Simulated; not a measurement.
**MgSe: the effect of functional**

Crystal: MgSe.

```
Se Mg
1.0
     4.19313    0.00000    0.00000
    -2.09657    3.63136    0.00000
     0.00000    0.00000    6.77097
Se Mg
2 2
Direct
  0.33333 0.66667 0.37669
  0.66667 0.33333 0.87669
  0.33333 0.66667 0.99831
  0.66667 0.33333 0.49831
```

The cell comes from a database or a generator and needn't be the stable form of this composition.

The cell isn't the ideal one: volume scaled by 0.98.

Alike in all runs:

* Program: an electronic-structure code
* Task: single point
* Potentials or basis: built-in PAW
* k mesh: 7 × 7 × 4
* Occupations: fermi-dirac, width 0.05 eV
* Spin: no spin polarisation

**Question.** One run gave: gap on the mesh 2.48 eV; pressure -0.9 GPa. Which functional did it use?
A. PBEsol
B. r2SCAN
C. LDA

**Answer.** C.

```tsv
functional	cutoff	gap on the mesh (eV)	pressure (GPa)
LDA	420 eV (not typed: the program's choice for these potentials)	2.48	-0.9
PBEsol	420 eV (not typed: the program's choice for these potentials)	2.60	0.7
r2SCAN	500 eV (not typed: the program's choice for these potentials)	3.45	1.0
```

Caveats: odd divisions of the mesh miss points on the zone boundary, where band edges often lie, so the gap on the mesh can be too wide; the PAW data sets come from PBE, with cores solved anew for the run's functional, which leaves a small shift of forces and pressure.

Runs at the PBE level aren't shown here.

Wall times with 4 atoms in the input: LDA single point, 4 s; PBEsol single point, 4.7 s; r2SCAN single point, 11 s. They ran on one thread of Intel Xeon at 2.3 GHz. Launch command: `dft run input.yaml --threads 1 --pin off --max-ram 3584MiB --backend cpu --events-out ev --progress --plain --runs-dir out`. This isn't a like-for-like benchmark. The hosts were shared with other jobs. The program was a development build.
